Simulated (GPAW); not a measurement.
The system is TiNi.

```
CELL_PARAMETERS angstrom
2.98807 0.00000 0.00000
0.00000 2.98807 0.00000
0.00000 0.00000 2.98807
ATOMIC_POSITIONS crystal
Ni 0.00000 0.00000 0.00000
Ti 0.50000 0.50000 0.50000
```

The cell comes from a database or a generator and needn't be the stable form of this composition.

Base run:

| Quantity | Value |
| --- | --- |
| Program | GPAW 26.7.0 |
| Functional | PBEsol |
| Potentials or basis | PAW data sets generated in the run's folder for this functional |
| Cutoff | 600 eV |
| Basis | pw |
| k mesh | 9 × 9 × 9 |
| Occupations | fermi-dirac, width 0.05 eV |
| Spin | collinear spin, ferromagnetic start |
| Starting moments | [1.0, 1.0] μB |

Its results: pressure -2.6 GPa; net moment 0.00 μB per cell.

Q: The run is repeated on the same cell with these changes: functional from PBEsol to r2SCAN; potentials or basis from PAW data sets generated in the run's folder for this functional to GPAW PAW data sets (gpaw-data 1.2.1). What comes out?

A: Pressure 1.5 GPa; net moment 0.52 μB per cell; site moments Ni +0.19; Ti +0.23 μB.

Caveats: the stock nickel data set gives pressures a few GPa off other programs; the PAW data sets were made with another functional, which shifts forces and pressure a little (some runs).

Not every run made on this cell is shown here.

Wall-clock times with 2 atoms in the input: PBEsol single point, 49 s on one thread of Arm Neoverse V2; r2SCAN band structure, 5.3 min on one thread of Arm Neoverse V1. This isn't a like-for-like benchmark. The hosts were shared with other jobs, which can slow a run.
